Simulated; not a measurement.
MnPt3:

```
Pt Mn
1.0
     3.90000    0.00000    0.00000
     0.00000    3.90000    0.00000
     0.00000    0.00000    3.90000
Pt Mn
3 1
Direct
  0.50000 0.50000 0.00000
  0.50000 0.00000 0.50000
  0.00000 0.50000 0.50000
  0.00000 0.00000 0.00000
```

Base run:

```yaml
Program: an electronic-structure code
Functional: PBEsol
Potentials_or_basis: built-in PAW
Cutoff: 420 eV
Density_cutoff: 1680 eV
k_mesh: 7 × 7 × 7
Occupations: fermi-dirac, width 0.05 eV
Spin: collinear spin, ferromagnetic start
Starting_moments: "[0.0, 0.0, 0.0, 4.0] μB"
```

Its results: band gap on the k mesh none (metal or under the smearing width); pressure -4.9 GPa; net moment 4.21 μB per cell; site moments Pt +0.15; Mn +3.74 μB.

Problem. The run is repeated on the same cell with these changes: functional from PBEsol to LDA; k mesh from 7 × 7 × 7 to 4 × 4 × 4. What comes out?

Solution. Band gap on the k mesh none (metal or under the smearing width); pressure -11.6 GPa; net moment 4.27 μB per cell; site moments Pt +0.20; Mn +3.60 μB.

Several settings changed at once, so the effect can't be laid on one alone.

Caveats: some runs use coarse meshes; the PAW data sets come from PBE, with cores solved anew for the run's functional, which leaves a small shift of forces and pressure.

Not every run made on this cell is shown here.

Run times: of two timed runs behind this (inputs of 4 atoms), the shorter took 5.5 s of wall time and the longer 10 s, on 1 to 2 threads of Intel Xeon at 2.3 GHz or Intel Xeon at 2.5 GHz (Skylake/Cascade Lake). For example: PBEsol single point, 5.5 s on one thread. The hosts were shared with other jobs. The program was a development build.
